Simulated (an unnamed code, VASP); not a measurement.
# Two plane-wave programs on InAs

The input INCAR:

```
PREC     = Accurate       # precision mode
ENCUT    = 600            # plane-wave cutoff, eV
EDIFF    = 1E-6           # SCF threshold, eV
ISMEAR   = -1             # smearing method
SIGMA    = 0.05           # smearing width, eV
LREAL    = F              # projectors in reciprocal space
LASPH    = T              # aspherical terms in the spheres
NELM     = 100            # most SCF steps
ALGO     = Normal         # electronic algorithm
ISIF     = 3              # what is computed and relaxed
LWAVE    = F              # write WAVECAR
LCHARG   = F              # write CHGCAR
GGA      = PE             # functional
IBRION   = 2              # ionic algorithm
NSW      = 40             # ionic steps
EDIFFG   = -0.01          # ionic threshold
```

KPOINTS

```
Automatic mesh
0
Gamma
  7 7 4
```

Contents of POSCAR:

```
InAs
1.0
    4.3113997005      0.0000000000      0.0000000000
   -2.1556998503      3.7337816665      0.0000000000
    0.0000000000      0.0000000000      7.0887855800
In As
2 2
Direct
    0.3333333333      0.6666666667      0.0005881400
    0.6666666667      0.3333333333      0.5005881400
    0.3333333333      0.6666666667      0.3749118600
    0.6666666667      0.3333333333      0.8749118600
```

Contents of input.yaml:

```yaml
crystal:
  lattice:
    - [4.3113997005, 0.0, 0.0]
    - [-2.1556998503, 3.7337816665, 0.0]
    - [0.0, 0.0, 7.08878558]
  atoms:
    - { symbol: In, position: [0.3333333333, 0.6666666667, 0.00058814] }
    - { symbol: In, position: [0.6666666667, 0.3333333333, 0.50058814] }
    - { symbol: As, position: [0.3333333333, 0.6666666667, 0.37491186] }
    - { symbol: As, position: [0.6666666667, 0.3333333333, 0.87491186] }
hamiltonian:
  xc: pbe
  pseudopotentials: { kind: paw }
kpoints:
  mp_grid: { grid: [7, 7, 4] }
scf:
  occupations: { method: fermi_dirac, width: 0.05 }
output:
  forces: true
  stress: true
  write_density: true
  write_potential: true
  elf: true
  volumetric_format: npy
relax:
  f_tol: 0.01
  max_steps: 40
  cell: { stress_tol: 0.05 }
```

Measurements of this composition are mostly on another form, of space group No. 216.

Alike in both runs: task relaxation of cell and atoms; functional PBE; k mesh 7 × 7 × 4; occupations fermi-dirac, width 0.05 eV; no spin polarisation.

|  | VASP | unnamed code |
| --- | --- | --- |
| version | VASP 6.6.1 | unnamed code |
| potentials or method | VASP PAW PBE potentials, release 54 (In_d, As) | unnamed-code PAW |
| plane-wave cutoff (eV) | 600 | 420 |
| valence electrons in the cell | 36 | 56 |

```csv
,VASP,unnamed code,unnamed code less VASP
"gap on the k mesh at the Fermi level, each at its own relaxed structure (eV)",none,none,-
relaxed volume (Å³/atom),29.64,29.61,-0.032
relaxed cell length with the largest relative difference (Å),7.178,7.173,-0.0043
energy change over the relaxation (meV/atom),-7,-6,+0.5
```

A gap of «none» marks a metal or a gap that the smearing closes. The two sets of potentials don't hold the same shells in valence.

Caveats: this crystal is a semiconductor, whose small gap the functional closes, so the metal is an error of the method; the plane-wave basis is chosen anew once the cell has moved, so the energies of steps on either side of that aren't comparable (unnamed code).

Run times:

|  | VASP | unnamed code |
| --- | --- | --- |
| wall time | not given | 34 s |
| run on | 1 core | 2 threads |
| processor | Intel Xeon 6975P-C (Granite Rapids) | Intel Xeon at 2.5 GHz (Skylake/Cascade Lake) |
| launch command | `mpirun -np 1 vasp_std > vasp.out` | `dft run input.yaml --threads 2 --pin off --max-ram 5632MiB --backend cpu --events-out ev --progress --plain --runs-dir out` |

Each run was timed once on a host shared with other jobs, which can slow it. The unnamed code's time covers its whole relaxation, of 5 steps. The unnamed code was a development build. These times show the scale of the cost.
